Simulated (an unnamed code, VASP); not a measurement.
## Two plane-wave programs on MgTe

```
Te Mg
1.0
     0.00000    3.01151    3.01151
     3.01151    0.00000    3.01151
     3.01151    3.01151    0.00000
Te Mg
1 1
Direct
  0.50000 0.50000 0.50000
  0.00000 0.00000 0.00000
```

Change from the starting cell: volume scaled by 1.04.

Alike in both runs: task single point; functional PBE; k mesh 8 × 8 × 8; occupations fermi-dirac, width 0.05 eV; no spin polarisation.

|  | VASP | unnamed code |
| --- | --- | --- |
| version | VASP 6.6.1 | unnamed code |
| potentials or method | VASP PAW PBE potentials, release 64 (Te, Mg) | unnamed-code PAW |
| plane-wave cutoff (eV) | 520 | 420 |
| valence electrons in the cell | 8 | 26 |

|  | VASP | unnamed code | unnamed code less VASP |
| --- | --- | --- | --- |
| gap on the k mesh at the Fermi level (eV) | 0.41 | 0.43 | +0.023 |
| least direct gap on the mesh (eV) | 1.95 | 1.96 | +0.013 |
| pressure (GPa) | -1.1 | -1.0 | +0.06 |

The two sets of potentials don't hold the same shells in valence.

Caveats: spin-orbit coupling is left out, which moves the levels of the heavy elements. A k mesh can miss the band edges.

Cost of the runs:

- unnamed code: 1.3 s of wall time on 2 threads of an AMD EPYC 7R43 (Zen 3), started by `dft run input.yaml --threads 2 --pin off --max-ram 5120MiB --backend cpu --events-out ev --progress --plain --runs-dir out`.

Each time is that of a single run on a shared host, so it is rough. A time includes anything else that the run computed. The unnamed code was a development build. These times show the scale of the cost.
